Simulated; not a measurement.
**Fe: the effect of functional**

Crystal: Fe.

```xyz
1
Lattice="0.0000 1.9673 1.9910 1.5182 0.0000 1.9910 1.5182 1.9673 0.0000" Properties=species:S:1:pos:R:3 pbc="T T T"
Fe    0.0000    0.0000    0.0000
```

The cell isn't the ideal one: volume scaled by 1.04.

Alike in all runs:

| Item | Value |
| --- | --- |
| Program | unnamed code |
| Task | single point |
| Potentials or basis | all-electron LAPW, scalar-relativistic |
| Cutoff | 307 eV (chosen from the basis error) |
| Basis error allowed | 0.001 eV/atom |
| k mesh | 13 × 13 × 13 |
| Occupations | fermi-dirac, width 0.05 eV |
| Spin | collinear spin, ferromagnetic start |
| Starting moments | [3.0] μB |

```csv
functional,pressure (GPa),moment (μB)
LDA,?,?
PBEsol,-15.8,2.27
r2SCAN,-1.2,2.67
```

Question: What does the run with functional LDA give?

Answer: Pressure -23.7 GPa; moment 2.23 μB.

Wall time of the runs: LDA single point, 24 s; PBEsol single point, 27 s; r2SCAN single point, 36 s. They ran on 2 threads of Arm Neoverse V2. This isn't a like-for-like benchmark. The hosts were shared, and the program was a development build.
